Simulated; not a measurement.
Runs of the program on YbGe2Ru2. It takes space group I4/mmm (No. 139, tetragonal). The conventional cell has a = 4.203 Å, b = 4.203 Å, c = 9.763 Å, α = 90.00°, β = 90.00°, γ = 90.00°. Yb (site symmetry 4/mmm) has 10 Ge at 3.21 to 3.66 Å and 8 Ru at 3.22 Å as nearest neighbours. Around Ru (site symmetry -4m2) lie 4 Ge at 2.43 Å. Ge (site symmetry 4mm) is surrounded by 4 Ru at 2.43 Å and 1 Ge at 2.44 Å.

```tsv
task	level	cell	cutoff (eV)	points for each segment of the path	gap on the mesh (eV)	pressure (GPa)	moment (μB)	relaxed volume (Å³/atom)	largest force (eV/Å)
relaxation of cell and atoms	r2SCAN	relaxed	500	-	none	0.0	0.25	17.71	-
band structure	PBEsol	as given	420	14	none	-0.4	0.00	-	0.80
single point	PBEsol	as given	420	-	none	-0.4	0.00	-	0.80
relaxation of cell and atoms	PBEsol	relaxed	420	-	none	0.0	0.00	17.37	-
relaxation of cell and atoms	LDA	relaxed	420	-	none	0.0	0.00	(a)	-
```

Alike in all rows: potentials or basis built-in PAW; spin collinear, ferromagnetic start; k mesh 9 × 9 × 9; smearing fermi-dirac 0.05 eV.

Estimate the missing entries.

(a) 16.90.

Caveats: spin-orbit coupling is left out, which moves the levels of the heavy elements; without U or exact exchange the f levels are misplaced, which can close gaps and shift moments and volumes; the PAW data sets come from PBE, with cores solved anew for the run's functional, which leaves a small shift of forces and pressure; the plane-wave basis is chosen anew once the cell has moved, so the energies of steps on either side of that aren't comparable (some runs); the cell's inner coordinates are idealised or old, which leaves forces on the atoms (some runs); the magnetic or orbital state may not be the lowest (some runs).

A k mesh can miss the band edges, and the runs leave out spin-orbit coupling on Ge, Ru, Yb.

A gap of «none» marks a metal or a gap under the smearing width.

Not every run made on this cell is shown here.

Wall time of the runs with 5 atoms in the input: PBEsol single point, 60 s on one thread; PBEsol band structure, 95 s on 2 threads; r2SCAN cell relaxation, 3.4 min on 2 threads; PBEsol cell relaxation, 4.8 min on 2 threads; LDA cell relaxation, 10 min on 2 threads. They ran on various AMD EPYC, Arm Neoverse and Intel Xeon processors. Launch command of the longest: `dft run input.yaml --threads 2 --pin off --max-ram 5632MiB --backend cpu --events-out ev --progress --plain --runs-dir out`. Each time covers all that its run computed. The hosts were shared, and the program was a development build.
